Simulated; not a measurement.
# How far is PAW off for YCu$_{5}$?

```yaml
crystal:
  lattice:
    - [5.00500, 0.00000, 0.00000]
    - [-2.50250, 4.33446, 0.00000]
    - [0.00000, 0.00000, 4.09700]
  atoms:
    - { symbol: Y, position: [0.00000, 0.00000, 0.00000] }
    - { symbol: Cu, position: [0.50000, 0.00000, 0.50000] }
    - { symbol: Cu, position: [0.50000, 0.50000, 0.50000] }
    - { symbol: Cu, position: [0.00000, 0.50000, 0.50000] }
    - { symbol: Cu, position: [0.33333, 0.66667, 0.00000] }
    - { symbol: Cu, position: [0.66667, 0.33333, 0.00000] }
```

Atom numbers follow the list: Y1, Cu2, Cu3, Cu4, Cu5, Cu6.

The cell is COD entry 2106139, as deposited and not checked against the literature; nothing was relaxed.

Methods: DFT, PBE, PAW with the program's default frozen-core files, scalar-relativistic; DFT, PBE, all-electron LAPW, scalar-relativistic.

For PAW: a Γ-centred 8×8×8 k mesh, Fermi–Dirac smearing of 0.05 eV, cutoff 420 eV, no spin polarisation. LAPW targets a basis error of 1 meV/atom. The runs share mesh, smearing and spin set-up. Plane-wave (PAW) pressures include the program's estimate of the Pulay term.

Stress and pressure are positive in compression.

Levels count from the Fermi level.

PAW results:

```tsv
quantity	PAW
pressure (GPa)	1.74
stress xx (GPa)	2.13
stress zz (GPa)	0.95
highest filled level at H (eV)	-0.079
lowest empty level at H (eV)	2.841
highest filled level at M (eV)	-0.034
lowest empty level at M (eV)	0.835
highest filled level at A (eV)	-0.128
lowest empty level at A (eV)	0.137
```

Problem. What does all-electron LAPW give for the same quantities?

Solution. 
```csv
quantity,LAPW
pressure (GPa),1.72
stress xx (GPa),2.11
stress zz (GPa),0.94
highest filled level at H (eV),-0.079
lowest empty level at H (eV),2.841
highest filled level at M (eV),-0.034
lowest empty level at M (eV),0.835
highest filled level at A (eV),-0.128
lowest empty level at A (eV),0.137
```

Run times: of two timed runs behind this (inputs of 6 atoms), the shorter took 30 s of wall time and the longer 2.2 min, on 2 threads (processor not recorded). The program was a development build.
